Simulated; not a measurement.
**InO: energy along a strain**

InO, P-6m2, a = 3.430 Å, c = 15.852 Å. The cell holds a free layer, 11 Å of vacuum away from its images, not a bulk crystal. The program: PBE+D3(BJ), PAW, 420 eV, Γ-centred 12×12×2 mesh on 4 atoms, Gaussian smearing 0.05 eV; no spin polarisation. Cell vectors (Å): 3.430 0.000 0.000; -1.715 2.970 0.000; 0.000 0.000 15.852. The cell is strained by x per cent times the pattern (1 -1 0 0 0 0) in the order xx yy zz yz xz xy (engineering shears), with fractional coordinates held. y is the free energy over the start, V0 = 40.373 Å³/atom. Points with a strain past 8.5 % were computed too (5) and aren't used here.

```
x (%) y (meV/atom)
-7.50             ?
-3.75         20.48
 0.00          0.00
 3.75         20.69
 7.50         84.54
```

Problem. Fit y = c2 x² + c3 x³ to the other rows, get the stiffness along the pattern, and predict the missing energy.

Solution. Least squares on the rows shown. y = 1.4685 x² + 0.0045072 x³. The clamped-ion stiffness p·C·p = 2 × 14.68 eV × 160.2 / 40.373 Å³ = 117 GPa. The vacuum dilutes this figure; times the height of the cell it is 185 N/m for the layer. At x = -7.50 the fit asked for gives 80.70 meV/atom. The run gave 82.63 meV/atom, so the fit is 1.93 meV/atom too low, 2.3 % of the span of the series, against an rms of 0.12 meV/atom on the fitted rows. The row lies outside the fitted range. With a term in x⁴ added, a fit to the same known rows (none to spare) predicts 82.86 meV/atom, so most of the miss is curvature that the known rows already hold.

Cost: 10 runs of about 1.6 core-minutes in all, on AMD EPYC 9R45 (Zen 5) (shared hosts).